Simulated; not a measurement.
# Li3BrO (Pm-3m): equation of state with a fit, by script

Wanted for Li3BrO (Pm-3m): an equation of state with a fit.

All numbers are computed with an electronic-structure code, driven from Python. Level of theory: DFT PBEsol, plane waves, PAW.

### 1 The system

Symmetry: Pm-3m, No. 221, cubic system. The conventional cell has a = 4.056 Å, b = 4.056 Å, c = 4.056 Å, α = 90.00°, β = 90.00°, γ = 90.00°. Around Li (site symmetry 4/mmm) lie 2 O at 2.03 Å and 8 Li at 2.87 Å and 4 Br at 2.87 Å. Br (site symmetry m-3m) has 12 Li at 2.87 Å as nearest neighbours. O (site symmetry m-3m) has 6 Li at 2.03 Å as nearest neighbours.

The script holds or builds the structure itself.

### 2 The code

Contents of li3bro_eos.py:

```python
# -*- coding: utf-8 -*-
'''Energy against volume for Li3BrO, with a fit.'''

import dft
import numpy as np

vectors0 = np.array([
    [4.056, 0.0, 0.0],
    [0.0, 4.056, 0.0],
    [0.0, 0.0, 4.056],
])
sites = [
    ('Li', (0.5, 0.0, 0.0)),
    ('Li', (0.0, 0.5, 0.0)),
    ('Li', (0.0, 0.0, 0.5)),
    ('Br', (0.5, 0.5, 0.5)),
    ('O', (0.0, 0.0, 0.0)),
]


def on_lattice(cell):
    crystal = dft.Crystal(lattice=dft.Lattice.of(cell))
    for symbol, position in sites:
        crystal = crystal.atom(symbol, position)
    return crystal

# scale the volume, keep shape and fractions
volumes, energies, pressures = [], [], []
for scale in np.linspace(0.9, 1.1, 9):
    cell = vectors0 * scale ** (1 / 3)
    setup = (
        on_lattice(cell).calculation()
        .pseudopotentials('paw')
        .scf(tolerance=1e-05)
        .occupations('fixed')
        .functional('PBEsol')
        .basis(500)
        .kpoints(4, 4, 4)
        .stress()
    )
    data = setup.run(threads=1, pin='off').report
    volumes.append(abs(np.linalg.det(cell)) / len(sites))
    energies.append(data['free_energy_ev'] / len(sites))
    pressures.append(np.trace(data['stress_gpa']) / 3)
    print(f'V = {volumes[-1]:8.4f} A^3/atom  F = {energies[-1]:.5f} eV/atom  P = {pressures[-1]:8.3f} GPa')

# third-order Birch-Murnaghan: a cubic in V^(-2/3)
x = np.array(volumes) ** (-2 / 3)
poly = np.polynomial.Polynomial.fit(x, energies, 3).convert()
roots = poly.deriv().roots()
x0 = min((r.real for r in roots if abs(r.imag) < 1e-9 and poly.deriv(2)(r.real) > 0), key=lambda r: abs(r - x.mean()))
v0 = x0 ** -1.5
b0 = 4 / 9 * poly.deriv(2)(x0) * v0 ** (-7 / 3) * 160.21766
b1 = 4 + 2 / 3 * x0 * poly.deriv(3)(x0) / poly.deriv(2)(x0)
print(f'V0 = {v0:.4f} A^3/atom, B0 = {b0:.1f} GPa, dB/dP = {b1:.2f}')
```

### 3 The calls as engine input

The package turns the script's settings into the engine's input (first run):

```yaml
crystal:
  lattice:
    - [3.916024943960434, 0.0, 0.0]
    - [0.0, 3.916024943960434, 0.0]
    - [0.0, 0.0, 3.916024943960434]
  atoms:
    - { symbol: Li, position: [0.5, 0.0, 0.0] }
    - { symbol: Li, position: [0.0, 0.5, 0.0] }
    - { symbol: Li, position: [0.0, 0.0, 0.5] }
    - { symbol: Br, position: [0.5, 0.5, 0.5] }
    - { symbol: O, position: [0.0, 0.0, 0.0] }
basis:
  ecutwfc: 500.0
kpoints:
  mp_grid:
    grid: [4, 4, 4]
hamiltonian:
  xc: pbesol
  pseudopotentials:
    kind: paw
scf:
  convergence:
    dr2_threshold: 1.0e-05
  occupations:
    method: fixed
output:
  stress: true
```

### 4 The run

On the command line:

```bash
python li3bro_eos.py
```

Standard output:

```text
DeckWarning: output.stress: scf.convergence.dr2_threshold = 1e-5 eV is looser than the 5e-10 eV advised for a printed stress (1e-10 eV for each atom of the cell: 5). What an SCF threshold leaves in a stress goes as its square root, and in the free energy as the threshold itself, and one threshold admits the most on a small cell: of the crystals measured, under no hybrid functional and no lock of [...]
V =  12.0106 A^3/atom  F = -782.47508 eV/atom  P =    0.868 GPa
V =  12.3443 A^3/atom  F = -782.47534 eV/atom  P =   -0.586 GPa
V =  12.6779 A^3/atom  F = -782.47277 eV/atom  P =   -1.852 GPa
V =  13.0115 A^3/atom  F = -782.46774 eV/atom  P =   -2.955 GPa
V =  13.3452 A^3/atom  F = -782.46056 eV/atom  P =   -3.916 GPa
V =  13.6788 A^3/atom  F = -782.45151 eV/atom  P =   -4.753 GPa
V =  14.0124 A^3/atom  F = -782.44079 eV/atom  P =   -5.484 GPa
V =  14.3460 A^3/atom  F = -782.42870 eV/atom  P =   -6.118 GPa
V =  14.6797 A^3/atom  F = -782.41537 eV/atom  P =   -6.670 GPa
V0 = 12.2049 A^3/atom, B0 = 52.7 GPa, dB/dP = 4.08
```

(Warnings from the package without file and line, shortened.)

It took 14 s on 1 thread, shared host.

### 5 What changed from run to run

The engine's inputs for some of the other runs:

Run 2, against run 1:

```diff
@@ -3,3 +3,3 @@
-    - [3.916024943960434, 0.0, 0.0]
-    - [0.0, 3.916024943960434, 0.0]
-    - [0.0, 0.0, 3.916024943960434]
+    - [3.951953785239806, 0.0, 0.0]
+    - [0.0, 3.951953785239806, 0.0]
+    - [0.0, 0.0, 3.951953785239806]
```

Run 3, against run 1:

```diff
@@ -3,3 +3,3 @@
-    - [3.916024943960434, 0.0, 0.0]
-    - [0.0, 3.916024943960434, 0.0]
-    - [0.0, 0.0, 3.916024943960434]
+    - [3.9872409540257614, 0.0, 0.0]
+    - [0.0, 3.9872409540257614, 0.0]
+    - [0.0, 0.0, 3.9872409540257614]
```

Run 7, against run 1:

```diff
@@ -3,3 +3,3 @@
-    - [3.916024943960434, 0.0, 0.0]
-    - [0.0, 3.916024943960434, 0.0]
-    - [0.0, 0.0, 3.916024943960434]
+    - [4.122503623241046, 0.0, 0.0]
+    - [0.0, 4.122503623241046, 0.0]
+    - [0.0, 0.0, 4.122503623241046]
```

Lines on the test bed's own set-up are left out of the output.

A comment line of the script is reworded here; the code is as run.

### 6 The runs side by side

The 9 runs, in the order started:

```csv
run,volume (Å³/atom),energy from run 2 (meV/atom),pressure (GPa),gap on the mesh (eV),SCF cycles,CPU time (s)
1,12.011,0.26,0.87,4.33,6,0.96
2,12.344,0.00,-0.59,4.31,6,0.87
3,12.678,2.57,-1.85,4.28,6,0.96
4,13.012,7.60,-2.95,4.12,6,1.2
5,13.345,14.78,-3.92,3.97,6,1.1
6,13.679,23.83,-4.75,3.83,6,1.2
7,14.012,34.55,-5.48,3.70,6,1.3
8,14.346,46.64,-6.12,3.57,6,1.4
9,14.680,59.97,-6.67,3.46,6,1.3
```

### 7 Summary of results

| quantity | value |
| --- | --- |
| runs compared | 9 |
| range of energy | 59.97 meV/atom |
| lowest point, volume (Å³/atom) | 12.344 |
| equilibrium volume (fit) | 12.20 Å³/atom |
| bulk modulus (fit) | 53 GPa |

A third-order Birch-Murnaghan fit through the 9 points has its minimum at 12.20 Å³ an atom, 8.5 % below the typed cell, with a bulk modulus of 53 GPa and dB/dP = 4.1. From that minimum the energy rises by 0.5 meV an atom on the compressed side and 60.2 meV on the expanded side. The window is off centre, so dB/dP is rough. Reading the output:
- Pressure is positive in compression.
